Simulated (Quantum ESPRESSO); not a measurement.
The system is ZnNi.

```
CELL_PARAMETERS angstrom
2.90830 0.00000 0.00000
0.00000 2.90830 0.00000
0.00000 0.00000 2.90830
ATOMIC_POSITIONS crystal
Zn 0.50000 0.50000 0.50000
Ni 0.00000 0.00000 0.00000
```

```yaml
Program: Quantum ESPRESSO 7.5
Task: single point
Functional: PBE
Potentials_or_basis: SSSP 1.3 efficiency PBE
Cutoff: 748 eV
Density_cutoff: 5987 eV
k_mesh: 9 × 9 × 9
Occupations: fermi-dirac, width 0.05 eV
Spin: collinear spin, ferromagnetic start
Starting_moments: "[0.0, 1.0] μB"
```

On this cell: pressure -2.5 GPa; largest force zero by symmetry; net moment 0.00 μB per cell; band gap on the k mesh none (metal or under the smearing width).

The same run follows on a disturbed copy (atoms moved at random, drawn with an rms of 0.05 Å):

```
CELL_PARAMETERS angstrom
2.90830 0.00000 0.00000
0.00000 2.90830 0.00000
0.00000 0.00000 2.90830
ATOMIC_POSITIONS crystal
Zn 0.50771 0.51846 0.50057
Ni 0.01689 0.00479 0.99024
```

Task: What changes?

Result: The energy (extrapolated to zero smearing) moves by +4.6 meV/atom; pressure -2.3 GPa; largest force 0.329 eV/Å; net moment 0.00 μB per cell; band gap on the k mesh none (metal or under the smearing width).

Forces on the atoms (eV/Å):
```
Zn   0.156 -0.231 -0.175
Ni  -0.156  0.231  0.175
```

Stress tensor (GPa, compression positive):
```
-2.27 -0.14 -0.11
-0.14 -2.33  0.16
-0.11  0.16 -2.28
```

Cost: of two timed runs behind this (PBE single point; inputs of 2 atoms), the shorter needed 64 s of wall time and the longer 8.7 min, on one thread of Arm Neoverse V1. Launch command of the longer: `OMP_NUM_THREADS=1 pw.x -in pw.in > pw.out`. The hosts were shared with other jobs, which can slow a run.
